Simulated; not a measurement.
# MgH₁₂Cl₂O₆: field gradients at two levels of theory

Cell: a Materials Project structure (computed, not necessarily an observed phase), taken as it stands.

Space group C2/m (No. 12); a = 9.9359, b = 7.1411, c = 6.1098 Å, β = 93.90°.

```
site  Wyckoff  site symmetry       x       y       z
  Mg       2a            2/m  0.0000  0.0000  0.0000
  H2       4i              m  0.2387  0.0000  0.2611
  H4       4i              m  0.2714  0.0000  0.0067
  H6       8j              1  0.5222  0.1986  0.2797
 H10       8j              1  0.3823  0.3018  0.3173
  Cl       4i              m  0.3176  0.0000  0.6124
 O16       4i              m  0.1995  0.0000  0.1092
 O18       8j              1  0.4575  0.2935  0.2213
```

One atom of each set is listed; the run and its k-mesh use a cell of 21 atoms with edges of 6.12, 6.12, 6.11 Å.

First run. All values are calculated (DFT, PBE, plane waves and PAW, scalar-relativistic, 420 eV cutoff, Γ-centred 4×4×4 k-points, Fermi–Dirac smearing 0.02 eV), not measured.

```
site  V_zz (10²¹ V/m²)     η
  Mg              0.20  0.56
  H2              3.62  0.14
  H4              3.77  0.13
  H6              3.53  0.13
 H10              3.74  0.12
  Cl              2.23  0.01
 O16            -15.79  0.74
 O18            -15.24  0.76
```

Second run. The same atoms and settings, except that the functional is r2SCAN and the cutoff is 500 eV.

(1) Given the first result, estimate the second.

## Answers

(1) 

```csv
site,V_zz,η,change of V_zz
Mg,0.20,0.60,0.00
H2,3.53,0.14,-0.09
H4,3.67,0.14,-0.10
H6,3.44,0.14,-0.09
H10,3.65,0.12,-0.09
Cl,2.04,0.05,-0.19
O16,-16.06,0.75,-0.27
O18,-15.51,0.76,-0.27
```

The largest change of V_zz is on O18, from -15.24 to -15.51. In per cent, |V_zz| changes by -3 to -2 on H, -8 on Cl, +2 on O (all sites that start above 0.5).

The lattice is static: at room temperature water may turn and average the couplings of its hydrogen.
For the first run: The largest force is 0.3 eV/Å, so the atoms aren't at the calculated equilibrium and relaxing them would move these values.
For the second run: The largest force is 0.7 eV/Å, so the atoms aren't at the calculated equilibrium and relaxing them would move these values.

Cost: of two timed runs behind this (inputs of 21 atoms), the shorter needed 25 s of wall time and the longer 46 s, on one thread of Intel Xeon Platinum 8259CL (Skylake/Cascade Lake). Launch command: `dft run input.yaml --threads 1 --pin off --max-ram 2560MiB --backend cpu --events-out ev --progress --plain --runs-dir out`. The hosts were shared, and the program was a development build.
